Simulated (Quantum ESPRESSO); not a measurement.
NbC (Niobocarbide) in Quantum ESPRESSO: the effect of functional

Crystal: NbC (Niobocarbide).

```xyz
2
Lattice="0.0000 2.2346 2.2346 2.2346 0.0000 2.2346 2.2346 2.2346 0.0000" Properties=species:S:1:pos:R:3 pbc="T T T"
Nb    0.0000    0.0000    0.0000
C     2.2346    2.2346    2.2346
```

Alike in all runs:

| Property | Result |
| --- | --- |
| Program | Quantum ESPRESSO 7.5 |
| Task | band structure |
| Potentials or basis | SG15 PBE 1.2 |
| Cutoff | 1197 eV |
| Density cutoff | 4789 eV |
| k mesh | 8 × 8 × 8 |
| Occupations | fermi-dirac, width 0.05 eV |
| Spin | no spin polarisation |

```tsv
functional	pressure (GPa)
r2SCAN	2.3
SCAN	?
TPSS	3.4
```

Q: What does the run with functional SCAN give?

A: Pressure 1.6 GPa.

Caveats: the potentials were made for another functional, which shifts forces and pressure.

Runs at the PBE level aren't shown here.

Wall time of the runs with 2 atoms in the input: SCAN band structure, 6.1 min; TPSS band structure, 6.1 min; r2SCAN band structure, 6.1 min. They ran on one thread of Arm Neoverse V2. This isn't a like-for-like benchmark. The hosts were shared, so the times are rough.
